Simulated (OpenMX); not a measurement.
# Ti (P6_3/mmc) in OpenMX: notebook

Aim: see how the results for Ti move with the level of theory and the settings. Levels: PBE, LDA. Tasks: band structure.

Everything below comes from runs of OpenMX 3.8.5. Logs are shortened: lines on timing, memory, paths and dates and some standing lists are left out, and cuts for length are marked.

## (1) The structure

It takes space group P6_3/mmc (No. 194, hexagonal). The conventional cell has a = 2.950 Å, b = 2.950 Å, c = 4.680 Å, α = 90.00°, β = 90.00°, γ = 120.00°. Around Ti (site symmetry -6m2) lie 12 Ti at 2.89 to 2.95 Å.

## (2) Band structure, PBE

The input, Ti.dat:

```
System.CurrrentDirectory             ./
System.Name                          Ti
DATA.PATH                            ./DFT_DATA13
level.of.stdout                      1
level.of.fileout                     0
Species.Number                       1
<Definition.of.Atomic.Species
  Ti  Ti7.0-s3p2d2           Ti_PBE13
Definition.of.Atomic.Species>

Atoms.Number                         2
Atoms.SpeciesAndCoordinates.Unit     FRAC
<Atoms.SpeciesAndCoordinates
    1  Ti    0.6666666667    0.3333333333    0.7500000000   6.000  6.000
    2  Ti    0.3333333333    0.6666666667    0.2500000000   6.000  6.000
Atoms.SpeciesAndCoordinates>

Atoms.UnitVectors.Unit               Ang
<Atoms.UnitVectors
     2.9500000000    0.0000000000    0.0000000000
    -1.4750000000    2.5547749412    0.0000000000
     0.0000000000    0.0000000000    4.6800000000
Atoms.UnitVectors>

scf.XcType                           GGA-PBE
scf.SpinPolarization                 off
scf.ElectronicTemperature            580.226
scf.energycutoff                     400.0
scf.maxIter                          100
scf.EigenvalueSolver                 band
scf.Kgrid                            11 11 7
scf.Mixing.Type                      rmm-diisk
scf.Init.Mixing.Weight               0.05
scf.Min.Mixing.Weight                0.001
scf.Max.Mixing.Weight                0.3
scf.Mixing.History                   25
scf.Mixing.StartPulay                8
scf.criterion                        1.0e-8
scf.stress.tensor                    on
MD.Type                              nomd
Band.dispersion                      on
Band.Nkpath                          9
<Band.kpath
   17   0.000000  0.000000  0.000000    0.500000  0.000000  0.000000  G M
   10   0.500000  0.000000  0.000000    0.333333  0.333333  0.000000  M K
   20   0.333333  0.333333  0.000000    0.000000  0.000000  0.000000  K G
    9   0.000000  0.000000  0.000000    0.000000  0.000000  0.500000  G A
   17   0.000000  0.000000  0.500000    0.500000  0.000000  0.500000  A L
   10   0.500000  0.000000  0.500000    0.333333  0.333333  0.500000  L H
   20   0.333333  0.333333  0.500000    0.000000  0.000000  0.500000  H A
    9   0.500000  0.000000  0.500000    0.500000  0.000000  0.000000  L M
    9   0.333333  0.333333  0.000000    0.333333  0.333333  0.500000  K H
Band.kpath>
```

Potentials or basis: OpenMX 2013 PBE set, Ti7.0-s3p2d2, grid cutoff 400 Ry.

Launch:

```
$ openmx Ti.dat -nt 1 > Ti.std
```

Ti.out:

```text
Required cutoff energy (Ryd) for 3D-grids = 400.0000
      Used cutoff energy (Ryd) for 3D-grids = 381.1003, 381.1003, 395.7186
  Num. of grids of a-, b-, and c-axes = 30, 30, 56

  Num.Grid1.    30
  Num.Grid2.    30
  Num.Grid3.    56

  Cell_Volume =    238.021958338136 (Bohr^3)
  GridVol     =      0.004722657904 (Bohr^3)
  Cell vectors (bohr) of the grid cell (gtv)
    gtv_a =  0.185823055544,  0.000000000000,  0.000000000000
    gtv_b = -0.092911527772,  0.160927486712,  0.000000000000
    gtv_c =  0.000000000000,  0.000000000000,  0.157927100474
    |gtv_a| =  0.185823055544
    |gtv_b| =  0.185823055546
    |gtv_c| =  0.157927100474

***********************************************************

***********************************************************
                  SCF history at MD= 1
***********************************************************

   SCF=   1  NormRD=  1.000000000000  Uele= -28.370103709440
   SCF=   2  NormRD=  0.838185416538  Uele= -28.443909838130
   SCF=   3  NormRD=  0.591268616936  Uele= -28.635811344842
   SCF=   4  NormRD=  0.300717830552  Uele= -28.865717342711
   SCF=   5  NormRD=  0.179764606755  Uele= -28.957573265362
   SCF=   6  NormRD=  0.120220378066  Uele= -28.993661854306
   SCF=   7  NormRD=  0.084310451975  Uele= -29.007672215291
   SCF=   8  NormRD=  0.060054869607  Uele= -29.013020935363
   SCF=   9  NormRD=  0.005143836562  Uele= -29.012027148814
   SCF=  10  NormRD=  0.000647143410  Uele= -29.016033234761
   SCF=  11  NormRD=  0.000082333483  Uele= -29.015716048252
   SCF=  12  NormRD=  0.000005020939  Uele= -29.015710655941
   SCF=  13  NormRD=  0.000033268680  Uele= -29.015712788653
   SCF=  14  NormRD=  0.000000232559  Uele= -29.015712843521
   SCF=  15  NormRD=  0.000000027799  Uele= -29.015712776508
   SCF=  16  NormRD=  0.000000006000  Uele= -29.015712777570

***********************************************************
        Total energy (Hartree) at MD = 1
***********************************************************

  Uele.        -29.015712777570

  Ukin.         47.835963065033
  UH0.       -1459.037521375614
  UH1.           0.007121654360
  Una.         -68.312053059780
  Unl.          11.633313125103
  Uxc0.         -8.569422357452
  Uxc1.         -8.569422357452
  Ucore.      1366.396036761947
  Uhub.          0.000000000000
  Ucs.           0.000000000000
  Uzs.           0.000000000000
  Uzo.           0.000000000000
  Uef.           0.000000000000
  UvdW           0.000000000000
  Utot.       -118.615984543857

  Note:
[... 19 lines left out ...]
  (see also PRB 72, 045121(2005) for the energy contributions)

  Chemical potential (Hartree)      -0.232822548646

***********************************************************
           Eigenvalues (Hartree) of SCF KS-eq.
***********************************************************

   Chemical Potential (Hatree) =  -0.23282254864581
   Number of States            =  24.00000000000010
   Eigenvalues
              Up-spin           Down-spin

   kloop=0
   k1=  -0.45454 k2=  -0.45455 k3=  -0.42857

    1   -2.31936517081679  -2.31936517081679
    2   -2.31911525822783  -2.31911525822783
    3   -1.45988578227102  -1.45988578227102
    4   -1.45878506829118  -1.45878506829118
    5   -1.44671613753447  -1.44671613753447
    6   -1.44526401903870  -1.44526401903870
[... 12 lines left out ...]
   19   -0.08677896934857  -0.08677896934857
   20   -0.06898363275344  -0.06898363275344
   [... 18 higher levels ...]

   kloop=1
   k1=  -0.45454 k2=  -0.45455 k3=  -0.28571

    1   -2.31960597096588  -2.31960597096588
    2   -2.31890451641529  -2.31890451641529
    3   -1.45963861952186  -1.45963861952186
    4   -1.45667090152643  -1.45667090152643
    5   -1.44870372085174  -1.44870372085174
    6   -1.44520649493986  -1.44520649493986
[... 12 lines left out ...]
   19   -0.08942778837862  -0.08942778837862
   20   -0.04901318849233  -0.04901318849233
   [... 18 higher levels ...]

   [... 421 further k-points ...]

   kloop=423
   k1=   0.00000 k2=  -0.00000 k3=   0.00000

    1   -2.32487645118605  -2.32487645118605
    2   -2.31932052553271  -2.31932052553271
    3   -1.46269111067647  -1.46269111067647
    4   -1.44072158081674  -1.44072158081674
    5   -1.44064359132058  -1.44064359132058
    6   -1.43958975020939  -1.43958975020939
[... 12 lines left out ...]
   19   -0.12191320161093  -0.12191320161093
   20   -0.12177903549626  -0.12177903549626
   [... 18 higher levels ...]

***********************************************************
                   Mulliken populations
***********************************************************

  Total spin moment (muB)   0.000000000

                    Up spin      Down spin     Sum           Diff
      1   Ti      6.000000000  6.000000000  12.000000000   0.000000000
      2   Ti      6.000000000  6.000000000  12.000000000   0.000000000

 Sum of MulP: up   =    12.00000 down          =    12.00000
              total=    24.00000 ideal(neutral)=    24.00000

  Decomposed Mulliken populations

    1   Ti          Up spin      Down spin     Sum           Diff
            multiple
  s           0    0.991244743  0.991244743   1.982489485   0.000000000
   sum over m      0.991244743  0.991244743   1.982489485   0.000000000
  s           1    0.345594994  0.345594994   0.691189989   0.000000000
   sum over m      0.345594994  0.345594994   0.691189989   0.000000000
  s           2    0.008638876  0.008638876   0.017277753   0.000000000
   sum over m      0.008638876  0.008638876   0.017277753   0.000000000
   sum over m+mul  1.345478613  1.345478613   2.690957227   0.000000000
  px          0    0.981116392  0.981116392   1.962232783   0.000000000
  py          0    0.981147856  0.981147856   1.962295712   0.000000000
  pz          0    0.981037811  0.981037811   1.962075622   0.000000000
   sum over m      2.943302059  2.943302059   5.886604117   0.000000000
  px          1    0.119117778  0.119117778   0.238235556   0.000000000
  py          1    0.119069196  0.119069196   0.238138392   0.000000000
  pz          1    0.108609476  0.108609476   0.217218952   0.000000000
   sum over m      0.346796450  0.346796450   0.693592900   0.000000000
   sum over m+mul  3.290098509  3.290098509   6.580197017   0.000000000
  d3z^2-r^2   0    0.315153687  0.315153687   0.630307373   0.000000000
  dx^2-y^2    0    0.295426618  0.295426618   0.590853236   0.000000000
  dxy         0    0.296966825  0.296966825   0.593933650   0.000000000
  dxz         0    0.249618280  0.249618280   0.499236559   0.000000000
  dyz         0    0.249463431  0.249463431   0.498926862   0.000000000
   sum over m      1.406628840  1.406628840   2.813257681   0.000000000
  d3z^2-r^2   1   -0.006818751 -0.006818751  -0.013637503   0.000000000
  dx^2-y^2    1   -0.009137727 -0.009137727  -0.018275454   0.000000000
  dxy         1   -0.009072700 -0.009072700  -0.018145399   0.000000000
  dxz         1   -0.008590584 -0.008590584  -0.017181168   0.000000000
  dyz         1   -0.008586200 -0.008586200  -0.017172401   0.000000000
   sum over m     -0.042205962 -0.042205962  -0.084411925   0.000000000
   sum over m+mul  1.364422878  1.364422878   2.728845756   0.000000000

    2   Ti          Up spin      Down spin     Sum           Diff
            multiple
  s           0    0.991244743  0.991244743   1.982489485   0.000000000
   sum over m      0.991244743  0.991244743   1.982489485   0.000000000
  s           1    0.345594994  0.345594994   0.691189989   0.000000000
   sum over m      0.345594994  0.345594994   0.691189989   0.000000000
  s           2    0.008638876  0.008638876   0.017277753   0.000000000
   sum over m      0.008638876  0.008638876   0.017277753   0.000000000
   sum over m+mul  1.345478613  1.345478613   2.690957227   0.000000000
  px          0    0.981116392  0.981116392   1.962232783   0.000000000
  py          0    0.981147856  0.981147856   1.962295712   0.000000000
  pz          0    0.981037811  0.981037811   1.962075622   0.000000000
   sum over m      2.943302059  2.943302059   5.886604117   0.000000000
  px          1    0.119117778  0.119117778   0.238235556   0.000000000
  py          1    0.119069196  0.119069196   0.238138392   0.000000000
  pz          1    0.108609476  0.108609476   0.217218952   0.000000000
   sum over m      0.346796450  0.346796450   0.693592900   0.000000000
   sum over m+mul  3.290098509  3.290098509   6.580197017   0.000000000
  d3z^2-r^2   0    0.315153687  0.315153687   0.630307373   0.000000000
  dx^2-y^2    0    0.295426618  0.295426618   0.590853236   0.000000000
  dxy         0    0.296966825  0.296966825   0.593933650   0.000000000
  dxz         0    0.249618280  0.249618280   0.499236559   0.000000000
  dyz         0    0.249463431  0.249463431   0.498926862   0.000000000
   sum over m      1.406628840  1.406628840   2.813257681   0.000000000
  d3z^2-r^2   1   -0.006818751 -0.006818751  -0.013637503   0.000000000
  dx^2-y^2    1   -0.009137727 -0.009137727  -0.018275454   0.000000000
  dxy         1   -0.009072700 -0.009072700  -0.018145399   0.000000000
  dxz         1   -0.008590584 -0.008590584  -0.017181168   0.000000000
  dyz         1   -0.008586200 -0.008586200  -0.017172401   0.000000000
   sum over m     -0.042205962 -0.042205962  -0.084411925   0.000000000
   sum over m+mul  1.364422878  1.364422878   2.728845756   0.000000000

***********************************************************
       xyz-coordinates (Ang) and forces (Hartree/Bohr)
***********************************************************

<coordinates.forces
  2
    1    Ti     1.47500   0.85159   3.51000   0.000076172054 -0.000512295280  0.000000000524
    2    Ti    -0.00000   1.70318   1.17000  -0.000076172054  0.000512295280 -0.000000000524
coordinates.forces>

***********************************************************
       Fractional coordinates of the final structure
***********************************************************

     1     Ti     0.66666666670000   0.33333333330000   0.75000000000000
     2     Ti     0.33333333330000   0.66666666670000   0.25000000000000
```

It took 87 s on 1 thread of Arm Neoverse V2, shared host; peak memory 0.6 GiB.

What came out:

```
Free energy             : -3227.7241 eV
Pressure                : -2.3 GPa
Largest force           : 0.027 eV/Å
Band gap along the path : none (metal or under the smearing width)
```

Forces on the atoms (eV/Å):
```
Ti   0.004 -0.026  0.000
Ti  -0.004  0.026  0.000
```

Levels at the corners of the path, in eV from the Fermi level:
| point | band 8 | band 9 | band 10 | band 11 | band 12 | band 13 | band 14 | band 15 | band 16 | band 17 |
| --- | --- | --- | --- | --- | --- | --- | --- | --- | --- | --- |
| Γ | -32.80 | -6.10 | -2.64 | 0.74 | 0.76 | 0.79 | 0.86 | 1.23 | 1.26 | 1.58 |
| M | -32.85 | -2.31 | -2.10 | -1.82 | -0.62 | 0.46 | 0.58 | 1.14 | 3.22 | 3.43 |
| K | -33.04 | -1.65 | -1.39 | -1.39 | -1.26 | 0.21 | 0.21 | 1.47 | 2.99 | 2.99 |
| Γ | -32.80 | -6.10 | -2.64 | 0.74 | 0.76 | 0.79 | 0.86 | 1.23 | 1.26 | 1.58 |
| A | -32.84 | -4.27 | -4.27 | 0.07 | 0.07 | 0.66 | 0.66 | 0.68 | 0.68 | 2.71 |
| L | -32.93 | -2.49 | -2.49 | -0.81 | -0.81 | 1.32 | 1.32 | 1.68 | 1.68 | 3.34 |
| H | -32.92 | -1.21 | -1.21 | -1.06 | -1.06 | -0.24 | -0.24 | 1.64 | 1.64 | 3.08 |
| A|L | -32.84 | -4.27 | -4.27 | 0.07 | 0.07 | 0.66 | 0.66 | 0.68 | 0.68 | 2.71 |
| M|K | -32.85 | -2.31 | -2.10 | -1.82 | -0.62 | 0.46 | 0.58 | 1.14 | 3.22 | 3.43 |
| H | -32.92 | -1.21 | -1.21 | -1.06 | -1.06 | -0.24 | -0.24 | 1.64 | 1.64 | 3.08 |

Caveat: the basis of atomic orbitals isn't converged, which shifts pressures, moduli and gaps.

## (3) Band structure, PBE

Ti.dat, as its differences from that of step 2:

```diff
@@ -30,3 +30,3 @@
 scf.EigenvalueSolver                 band
-scf.Kgrid                            11 11 7
+scf.Kgrid                            7 7 5
 scf.Mixing.Type                      rmm-diisk
@@ -43,11 +43,11 @@
 <Band.kpath
-   17   0.000000  0.000000  0.000000    0.500000  0.000000  0.000000  G M
-   10   0.500000  0.000000  0.000000    0.333333  0.333333  0.000000  M K
-   20   0.333333  0.333333  0.000000    0.000000  0.000000  0.000000  K G
-    9   0.000000  0.000000  0.000000    0.000000  0.000000  0.500000  G A
-   17   0.000000  0.000000  0.500000    0.500000  0.000000  0.500000  A L
-   10   0.500000  0.000000  0.500000    0.333333  0.333333  0.500000  L H
-   20   0.333333  0.333333  0.500000    0.000000  0.000000  0.500000  H A
-    9   0.500000  0.000000  0.500000    0.500000  0.000000  0.000000  L M
-    9   0.333333  0.333333  0.000000    0.333333  0.333333  0.500000  K H
+   11   0.000000  0.000000  0.000000    0.500000  0.000000  0.000000  G M
+    7   0.500000  0.000000  0.000000    0.333333  0.333333  0.000000  M K
+   13   0.333333  0.333333  0.000000    0.000000  0.000000  0.000000  K G
+    6   0.000000  0.000000  0.000000    0.000000  0.000000  0.500000  G A
+   11   0.000000  0.000000  0.500000    0.500000  0.000000  0.500000  A L
+    7   0.500000  0.000000  0.500000    0.333333  0.333333  0.500000  L H
+   13   0.333333  0.333333  0.500000    0.000000  0.000000  0.500000  H A
+    6   0.500000  0.000000  0.500000    0.500000  0.000000  0.000000  L M
+    6   0.333333  0.333333  0.000000    0.333333  0.333333  0.500000  K H
 Band.kpath>
```

Potentials or basis: OpenMX 2013 PBE set, Ti7.0-s3p2d2, grid cutoff 400 Ry.

Launch:

```
$ openmx Ti.dat -nt 1 > Ti.std
```

It took 1.8 min on 1 thread of Intel Xeon 6975P-C (Granite Rapids), shared host; peak memory 0.6 GiB.

It converged, with:

```yaml
Free_energy: -3227.7195 eV
Pressure: -2.0 GPa
Largest_force: 0.027 eV/Å
Band_gap_along_the_path: none (metal or under the smearing width)
```

Forces in eV/Å, atoms in the order of the input:
```
Ti   0.004 -0.026  0.000
Ti  -0.004  0.026  0.000
```

Levels at the corners of the path, in eV from the Fermi level:
```tsv
point	band 9	band 10	band 11	band 12	band 13	band 14	band 15	band 16
Γ	-6.13	-2.68	0.70	0.72	0.76	0.83	1.20	1.22
M	-2.35	-2.14	-1.86	-0.65	0.42	0.54	1.11	3.18
K	-1.68	-1.42	-1.42	-1.29	0.17	0.17	1.44	2.95
Γ	-6.13	-2.68	0.70	0.72	0.76	0.83	1.20	1.22
A	-4.30	-4.30	0.04	0.04	0.62	0.62	0.64	0.64
L	-2.53	-2.53	-0.84	-0.84	1.29	1.29	1.64	1.64
H	-1.25	-1.25	-1.09	-1.09	-0.27	-0.27	1.60	1.60
A|L	-4.30	-4.30	0.04	0.04	0.62	0.62	0.64	0.64
M|K	-2.35	-2.14	-1.86	-0.65	0.42	0.54	1.11	3.18
H	-1.25	-1.25	-1.09	-1.09	-0.27	-0.27	1.60	1.60
```

Caveat: the basis of atomic orbitals isn't converged, which shifts pressures, moduli and gaps.

## (4) Band structure, LDA

Ti.dat, as its differences from that of step 3:

```diff
@@ -7,3 +7,3 @@
 <Definition.of.Atomic.Species
-  Ti  Ti7.0-s3p2d2           Ti_PBE13
+  Ti  Ti7.0-s3p2d2           Ti_CA13
 Definition.of.Atomic.Species>
@@ -24,3 +24,3 @@
 
-scf.XcType                           GGA-PBE
+scf.XcType                           LDA
 scf.SpinPolarization                 off
```

Potentials or basis: OpenMX 2013 LDA set, Ti7.0-s3p2d2, grid cutoff 400 Ry.

Launch:

```
$ openmx Ti.dat -nt 1 > Ti.std
```

It took 1.7 min on 1 thread of Intel Xeon 6975P-C (Granite Rapids), shared host; peak memory 0.6 GiB.

Results (log left out):

```yaml
Free_energy: -3226.2003 eV
Pressure: -10.7 GPa
Largest_force: 0.024 eV/Å
Band_gap_along_the_path: none (metal or under the smearing width)
```

Forces on the atoms (eV/Å):
```
Ti   0.000 -0.024  0.000
Ti   0.000  0.024  0.000
```

Levels at the corners of the path, in eV from the Fermi level:
```
point  band 8  band 9  band 10  band 11  band 12  band 13  band 14  band 15  band 16  band 17
    Γ  -32.54   -6.07    -2.68     0.69     0.69     0.81     0.86     1.19     1.19     1.52
    M  -32.59   -2.33    -2.14    -1.85    -0.58     0.40     0.54     1.09     3.19     3.39
    K  -32.79   -1.68    -1.40    -1.40    -1.25     0.17     0.17     1.42     2.95     2.95
    Γ  -32.54   -6.07    -2.68     0.69     0.69     0.81     0.86     1.19     1.19     1.52
    A  -32.58   -4.24    -4.24     0.04     0.04     0.61     0.61     0.61     0.61     2.66
    L  -32.68   -2.52    -2.52    -0.85    -0.85     1.35     1.35     1.63     1.63     3.31
    H  -32.67   -1.22    -1.22    -1.11    -1.11    -0.24    -0.24     1.59     1.59     3.04
  A|L  -32.58   -4.24    -4.24     0.04     0.04     0.61     0.61     0.61     0.61     2.66
  M|K  -32.59   -2.33    -2.14    -1.85    -0.58     0.40     0.54     1.09     3.19     3.39
    H  -32.67   -1.22    -1.22    -1.11    -1.11    -0.24    -0.24     1.59     1.59     3.04
```

Caveat: the basis of atomic orbitals isn't converged, which shifts pressures, moduli and gaps.

## (5) The runs side by side

```csv
level,potentials or basis,k mesh,pressure (GPa),largest force (eV/Å)
PBE,"OpenMX 2013 PBE set, Ti7.0-s3p2d2, grid cutoff 400 Ry",11 × 11 × 7,-2.3,0.03
PBE,"OpenMX 2013 PBE set, Ti7.0-s3p2d2, grid cutoff 400 Ry",7 × 7 × 5,-2.0,0.03
LDA,"OpenMX 2013 LDA set, Ti7.0-s3p2d2, grid cutoff 400 Ry",7 × 7 × 5,-10.7,0.02
```

Alike in all rows: task band structure; no spin polarisation; cell as given; smearing fermi-dirac 0.05 eV.

Caveats: the basis of atomic orbitals isn't converged, which shifts pressures, moduli and gaps.

Total energies depend on the potentials used, so only differences within one code and one set of settings carry meaning.
